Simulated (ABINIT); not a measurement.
Crystal: Mo2C.

```
CELL_PARAMETERS angstrom
3.05605 0.00000 0.00000
-1.52802 2.64662 0.00000
0.00000 0.00000 4.63896
ATOMIC_POSITIONS crystal
Mo 0.66667 0.33333 0.75023
Mo 0.33333 0.66667 0.24977
C 0.00000 0.00000 0.50000
```

The cell comes from a database or a generator and needn't be the stable form of this composition.

```yaml
Program: ABINIT 10.8.3 (patched build)
Task: single point
Functional: PBE
Potentials_or_basis: JTH PAW PBE v2.0
Cutoff: 517 eV
k_mesh: 10 × 10 × 6
Occupations: fermi-dirac, width 0.05 eV
Spin: no spin polarisation
```

On this cell: pressure 2.3 GPa; largest force 0.075 eV/Å; band gap on the k mesh none (metal or under the smearing width).

The same run follows on a disturbed copy (atoms moved at random, drawn with an rms of 0.05 Å):

```
CELL_PARAMETERS angstrom
3.05605 0.00000 0.00000
-1.52802 2.64662 0.00000
0.00000 0.00000 4.63896
ATOMIC_POSITIONS crystal
Mo 0.66399 0.32570 0.75906
Mo 0.33366 0.67430 0.24606
C 0.01016 0.01320 0.50049
```

**Question.** What changes?

**Answer.** The energy (extrapolated to zero smearing) moves by +11.6 meV/atom; pressure 0.3 GPa; largest force 0.925 eV/Å; band gap on the k mesh none (metal or under the smearing width).

Forces in eV/Å, atoms in the order of the input:
```
Mo   0.032  0.431 -0.818
Mo   0.174  0.024  0.697
C   -0.206 -0.455  0.121
```

Stress tensor (GPa, compression positive):
```
-0.35 -0.17 -0.42
-0.17 -1.06  1.12
-0.42  1.12  2.23
```

Timing: of two timed runs behind this (PBE single point; inputs of 3 atoms), the shorter took 47 s of wall time and the longer 4.2 min, on one thread of Arm Neoverse V1. Launch command: `abinit run.abi > log 2>&1`. The hosts were shared with other jobs, which can slow a run.
